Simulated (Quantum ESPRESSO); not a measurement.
Crystal: InRh.

```
In Rh
1.0
     3.19600    0.00000    0.00000
     0.00000    3.19600    0.00000
     0.00000    0.00000    3.19600
In Rh
1 1
Direct
  0.50000 0.50000 0.50000
  0.00000 0.00000 0.00000
```

```yaml
Program: Quantum ESPRESSO 7.5
Task: single point
Functional: PBEsol
Potentials_or_basis: GBRV 1.5 PBEsol
Cutoff: 762 eV
Density_cutoff: 6095 eV
k_mesh: 8 × 8 × 8
Occupations: fermi-dirac, width 0.05 eV
Spin: no spin polarisation
```

On this cell: pressure -1.8 GPa; largest force zero by symmetry; band gap on the k mesh none (metal or under the smearing width).

The same run follows on a disturbed copy (atoms moved at random, drawn with an rms of 0.05 Å):

```
In Rh
1.0
     3.19600    0.00000    0.00000
     0.00000    3.19600    0.00000
     0.00000    0.00000    3.19600
In Rh
1 1
Cartesian
  1.5309 1.5799 1.5495
  -0.0105 -0.0420 -0.0174
```

Task: What does the disturbed cell give?

Result: The energy (extrapolated to zero smearing) moves by +7.2 meV/atom; pressure -1.5 GPa; largest force 0.423 eV/Å; band gap on the k mesh none (metal or under the smearing width).

Forces on the atoms (eV/Å):
```
In   0.346 -0.148  0.192
Rh  -0.346  0.148 -0.192
```

Stress tensor (GPa, compression positive):
```
-1.59 -0.19  0.24
-0.19 -1.41 -0.10
 0.24 -0.10 -1.44
```

Run times: of two timed runs behind this (PBEsol single point; inputs of 2 atoms), the shorter took 29 s of wall time and the longer 1.9 min, on 2 MPI ranks of Arm Neoverse N1. Launch command of the longer: `OMP_NUM_THREADS=1 mpirun -n 2 pw.x -nk 2 -in pw.in > pw.out`. The hosts were shared with other jobs.
